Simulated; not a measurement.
## Li$_{3}$Pb: stiffness from a series of strains

```
CELL_PARAMETERS angstrom
0.00000 3.34350 3.34350
3.34350 0.00000 3.34350
3.34350 3.34350 0.00000
ATOMIC_POSITIONS crystal
Li 0.50000 0.50000 0.50000
Li 0.25000 0.25000 0.25000
Li 0.75000 0.75000 0.75000
Pb 0.00000 0.00000 0.00000
```

Atom numbers follow the list: Li1, Li2, Li3, Pb4.

The cell is COD entry 1523128, as deposited and not checked against the literature; nothing was relaxed.

No spin–orbit coupling, which matters for the heavy atoms here.

All numbers below come from DFT, PBEsol, all-electron LAPW, scalar-relativistic.

Settings: a Γ-centred 11×11×11 k mesh, Fermi–Dirac smearing of 0.05 eV, basis error target 1 meV/atom, no spin polarisation.

The strain is applied along the Cartesian axes of the cell as listed (the other components stay zero). Fractional coordinates are held (clamped ions).

σ is the change of stress from the unstrained cell, whose pressure is -0.79 GPa (positive in compression); in σ tension is positive, so slopes are stress–strain coefficients at that pressure. In a metal the k mesh adds noise.

Only quantities that a quadratic follows smoothly over the whole series are listed; rougher ones are left out.

```tsv
εzz	σzz (GPa)	σxx (GPa)
-0.0200	-0.72	-0.41
0.0000	0.00	0.00
0.0100	0.32	0.19
0.0200	0.62	0.37
```

**Question.** Fit the series and read off the stiffness at zero strain.

**Answer.** Least-squares fits y = p0 + p1 x + p2 x² to the rows give σzz (GPa): p1 = 33.5, p2 = -120; σxx (GPa): p1 = 19.5, p2 = -50. So C11 = 33 GPa and C12 = 19 GPa, which gives B = (C11 + 2 C12)/3 = 24 GPa.

**Question.** One run, at εzz = -0.0100, is withheld. Predict its row.

**Answer.** The fits give -0.35, -0.20; the run gave -0.35, -0.20.

Run times: 5 timed runs behind this (inputs of 4 atoms) needed 12 to 41 s of wall time each (median 41 s), on one thread of Arm Neoverse V1 or Intel Xeon 6975P-C (Granite Rapids). Launch command: `dft run input.yaml --threads 1 --pin off --max-ram 4096MiB --backend cpu --events-out ev --progress --plain --runs-dir out`. The hosts were shared with other jobs. The program was a development build.
